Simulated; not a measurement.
A plane-wave DFT run (scalar-relativistic PAW potentials unless the input names others): input and command.

```yaml
crystal:
  lattice:
    - [3.8299532959, 0.0, 0.0]
    - [0.0, 3.8299532959, 0.0]
    - [0.0, 0.0, 3.8299532959]
  atoms:
    - { symbol: Sr, position: [0.5, 0.5, 0.5] }
    - { symbol: Mo, position: [0.0, 0.0, 0.0] }
    - { symbol: O, position: [0.5, 0.0, 0.0] }
    - { symbol: O, position: [0.0, 0.5, 0.0] }
    - { symbol: O, position: [0.0, 0.0, 0.5] }
basis:
  ecutwfc: 420
kpoints:
  mp_grid: { grid: [10, 10, 10], shift: [0.5, 0.5, 0.5] }
hamiltonian:
  xc: pbe
scf:
  occupations: { method: gaussian, width: 0.1 }
output:
  forces: true
  eigenvalues: true
  stress: true
```

```bash
dft run input.yaml --threads 1 --pin off --max-ram 2560MiB --backend cpu --events-out ev --progress --plain --runs-dir out
```

Abridged log:
```
Basis set: ecut = 420 eV, 1045 PW (Γ), exchange–correlation on 54×54×54 points (8 copies of the dense FFT grid, shifted against one another)
Bands: 26, of which v1, the nominal top of the filled ones, is band 21 counted from 1 (20 counted from 0)
Symmetry: 48 space group operations
k-points: 35 of 1000
SCF iter   1: F=—  HF=-10206.431420 eV  |F-HF|=—  |Δ(HF+E_count)|=         —  Δρ=2.45e-3  dr2=1.41e-3  ethr=1.77e-3  ⟨swp⟩=7.0  Hψ=4623  notcnv=0
SCF iter   2: F=—  HF=-10206.433716 eV  |F-HF|=—  |Δ(HF+E_count)|=   2.30e-3  Δρ=1.35e-3  dr2=9.99e-4  ethr=3.36e-6  ⟨swp⟩=2.9  Hψ=2087  notcnv=0
SCF iter   3: F=—  HF=-10206.433667 eV  |F-HF|=—  |Δ(HF+E_count)|=   4.89e-5  Δρ=5.84e-4  dr2=2.34e-4  ethr=2.38e-6  ⟨swp⟩=2.0  Hψ=1245  notcnv=0
SCF iter   4: F=—  HF=-10206.433654 eV  |F-HF|=—  |Δ(HF+E_count)|=   1.31e-5  Δρ=3.91e-4  dr2=1.44e-4  ethr=5.57e-7  ⟨swp⟩=2.2  Hψ=1317  notcnv=0
SCF iter   5: F=—  HF=-10206.433614 eV  |F-HF|=—  |Δ(HF+E_count)|=   3.97e-5  Δρ=1.62e-4  dr2=3.20e-5  ethr=3.43e-7  ⟨swp⟩=2.3  Hψ=1243  notcnv=0
SCF iter   6: F=—  HF=-10206.432519 eV  |F-HF|=—  |Δ(HF+E_count)|=   1.09e-3  Δρ=7.93e-5  dr2=5.26e-6  ethr=7.63e-8  ⟨swp⟩=3.0  Hψ=1754  notcnv=0
SCF iter   7: F=—  HF=-10206.432518 eV  |F-HF|=—  |Δ(HF+E_count)|=   1.75e-6  Δρ=1.44e-5  dr2=1.88e-7  ethr=1.25e-8  ⟨swp⟩=2.0  Hψ=1333  notcnv=0
SCF iter   8: F=-10206.432518 eV  HF=-10206.432518 eV  |F-HF|=1.64e-9  |Δ(HF+E_count)|=   1.86e-8  Δρ=1.96e-6  dr2=2.48e-9  ethr=2.38e-10  ⟨swp⟩=8.3  Hψ=4225  notcnv=0
SCF 1 converged in 8 iterations: F = -10206.432518 eV  dr2 = 2.48e-9
SCF converged after 8 iterations
Free energy (F): -10206.432518 eV
Harris-Foulkes:  -10206.432518 eV  (|F-HF|=1.64e-9)
Internal energy: -10206.429353 eV  (E = F + TS)
E sigma→0 (E₀):  -10206.430935 eV
Entropy (-TS):   -0.003165 eV (-0.633 meV/atom)
Fermi energy:    16.144211 eV
--- Forces (eV/Å), atoms counted from 1 ---
  atom   1  Sr     0.00000000     0.00000000     0.00000000
  atom   2  Mo     0.00000000     0.00000000     0.00000000
  atom   3  O      0.00000000     0.00000000     0.00000000
  atom   4  O      0.00000000     0.00000000     0.00000000
  atom   5  O      0.00000000     0.00000000     0.00000000
--- Stress (GPa, compression-positive) ---
       30.921393       0.000000       0.000000
        0.000000      30.921393       0.000000
        0.000000       0.000000      30.921393
  P = ⅓ Tr σ = 30.9214 GPa (309.214 kbar)
```

Apart from outputs and empty bands, the input differs from a reference run on usual settings in kpoints.mp_grid.shift: not typed → [0.5, 0.5, 0.5]. The reference, at the same geometry (not necessarily relaxed), gave pressure 31.19 GPa, largest force 0.000 eV/Å, no gap on the mesh. This run converged in 8 SCF iterations (reference: 9) with an energy at zero smearing 7.63 meV/atom below the reference's, pressure 30.92 GPa, largest force 0.000 eV/Å, no gap on the mesh.

Time: 2.8 s on 1 thread of Arm Neoverse V2, with other jobs on the host, peak memory 0.33 GiB.